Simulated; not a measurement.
A plane-wave DFT run (scalar-relativistic PAW potentials unless the input names others): input and command.

```yaml
crystal:
  lattice:
    - [0.0, 2.210339322, 2.210339322]
    - [2.1898640927, 0.0204752293, 2.1898640927]
    - [2.1898640927, 2.1898640927, 0.0204752293]
  atoms:
    - { symbol: Si, position: [0.0, 0.0, 0.0] }
    - { symbol: C, position: [0.75, 0.75, 0.75] }
basis:
  ecutwfc: 420
kpoints:
  mp_grid: { grid: [10, 10, 10] }
hamiltonian:
  xc: b3-lyp
scf:
  occupations: { method: gaussian, width: 0.05 }
  max_iter: 75
output:
  forces: true
  eigenvalues: true
  stress: true
```

```bash
dft run input.yaml --threads 1 --pin off --max-ram 2560MiB --backend cpu --events-out ev --progress --plain --runs-dir out
```

Problem. What is wrong with this input?

Solution. The program refuses it, because of an unknown functional (hamiltonian.xc: "pbe" → "b3-lyp"; the functional meant is spelt b3lyp). With the sound run's settings it is accepted.

Abridged log:
```
Error: YAML parse error: error: line 14 column 7: hamiltonian.xc: unknown variant `b3-lyp`, expected one of `lda`, `lda-pw`, `pw92`, `pbe`, `pbesol`, `rpbe`, `revpbe`, `blyp`, `pbe0`, `revpbe0`, `b3lyp`, `b3lyp5`, `hse06`, `wpbeh`, `hiss`, `lc_wpbe`, `cam_b3lyp`, `hf`, `r2scan`, `r2scanh`, `r2scan0`, `r2scan50`
  --> <input>:14:7
   |
12 |   mp_grid: { grid: [10, 10, 10] }
13 | hamiltonian:
14 |   xc: b3-lyp
   |       ^ hamiltonian.xc: unknown variant `b3-lyp`, expected one of `lda`, `lda-pw`, `pw92`, `pbe`, `pbesol`, `rpbe`, `revpbe`, `blyp`, `pbe0`, `revpbe0`, `b3lyp`, `b3lyp5`, `hse06`, `wpbeh`, `hiss`, `lc_wpbe`, `cam_b3lyp`, `hf`, `r2scan`, `r2scanh`, `r2scan0`, `r2scan50`
15 | scf:
16 |   occupations: { method: gaussian, width: 0.05 }
   |
```